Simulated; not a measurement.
CuPd:

```xyz
2
Lattice="1.5173 -2.1970 0.0000 1.5173 2.1970 0.0000 0.0000 0.0000 4.1880" Properties=species:S:1:pos:R:3 pbc="T T T"
Pd    1.5173    0.0000    2.0940
Cu    0.0000    0.0000    0.0000
```

The cell comes from a database or a generator and needn't be the stable form of this composition.

Base run:

* Program: an electronic-structure code
* Functional: PBEsol
* Potentials or basis: all-electron LAPW, inner shells corrected to Dirac's equation
* Cutoff: 297 eV
* Density cutoff: 1186 eV
* Basis error allowed: 0.001 eV/atom
* k mesh: 11 × 11 × 7
* Occupations: fermi-dirac, width 0.05 eV
* Spin: no spin polarisation

Its results: pressure -8.4 GPa.

Question: After a change of settings the same cell gave: pressure -2.0 GPa. Which change was it?
A. potentials or basis from all-electron LAPW, inner shells corrected to Dirac's equation to all-electron LAPW, non-relativistic
B. potentials or basis from all-electron LAPW, inner shells corrected to Dirac's equation to all-electron PAW datasets made for the crystal
C. functional from PBEsol to LDA; potentials or basis from all-electron LAPW, inner shells corrected to Dirac's equation to all-electron LAPW, scalar-relativistic
D. potentials or basis from all-electron LAPW, inner shells corrected to Dirac's equation to all-electron LAPW, scalar-relativistic

Answer: A.

Caveats: relativity is left out, which matters for the heavier elements (some runs).

Not every run made on this cell is shown here.

Wall time of the runs with 2 atoms in the input: LDA band structure, 34 s; PBEsol band structure (5 runs), 34 s to 2.4 min each. They ran on one thread of Intel Xeon Platinum 8488C (Sapphire Rapids) or Intel Xeon at 2.5 GHz (Skylake/Cascade Lake). This isn't a like-for-like benchmark. The hosts were shared, and the program was a development build.
